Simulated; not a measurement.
Clean, relaxed (001) surface of Ga2AsP, space group R3m (No. 160) (top face towards +c; atoms held fixed, by place in the list: 1, 2, 3, 4):

```
CELL_PARAMETERS angstrom
3.97633 0.00000 0.00000
-1.98816 3.44360 0.00000
0.00000 0.00000 27.60981
ATOMIC_POSITIONS crystal
Ga 0.33333 0.66667 0.30786
As 0.66667 0.33333 0.33925
Ga 0.66667 0.33333 0.42919
P 0.00000 0.00000 0.45678
Ga 0.00000 0.00000 0.54504
As 0.33333 0.66667 0.57526
Ga 0.33333 0.66667 0.66971
P 0.66667 0.33333 0.69131
```

Computed with DFT PBE, scalar-relativistic, plane waves, PAW. Cutoff 420 eV; k points 9×9×1 on the computed 8-atom cell (Γ-centred); Gaussian smearing, width 0.05 eV; no spin polarisation. The cell repeats along c with a dipole correction in the vacuum.

With the adsorbate the run is spin-polarised, so any moments that the slab's own atoms take up count into E_ads.

Ti (atom) is put at the hollow (P-Ga) at (0.00, 0.00) site, one adsorbate per 13.7 Å², and relaxed. The adsorption energy is E(slab + adsorbate) − E(slab) − E(free adsorbate, spin-polarised where open-shell). Heights count from the highest slab atom after relaxation. Bonded neighbours lie within 1.25 times the sum of covalent radii (1.35 for H) and, on that scale, within 12 % of the closest. With the adsorbate the cell is lengthened along c to keep the vacuum.

Q: How strongly does it bind, and where does its anchoring atom end?

A: -4.91 eV; at (0.00, 0.00), 3 bonded neighbours (P).

Q: How high does its anchoring atom sit over the highest slab atom, and what is the shortest contact with the surface?

A: 0.70 Å; Ti–P 2.40 Å.

Q: The clean face has a work function of 5.80 eV. How does the adsorbate change it?

A: By -2.61 eV.

Q: What spin moment does the cell carry?

A: -0.53 μB.

Each end is the local minimum or symmetric point that its start leads to. This ideal cut is polar: the work functions of its two faces differ by 2.1 eV. Real polar faces reconstruct or get covered, and then bind electron donors or acceptors far more weakly.

For at least one of the starts the bottom face's work function also shifts by over 0.1 eV: the slab is too thin to screen the adsorbate, so the work functions aren't converged with thickness.

The ends differ in their magnetic moment (1.7, -0.5 μB a cell), so part of the order can come from the spin state that each run reached.

Cost: 3 runs of about 41 core-minutes in all, on Intel Xeon Processor @ 2.50GHz (Skylake/Cascade Lake) (shared hosts).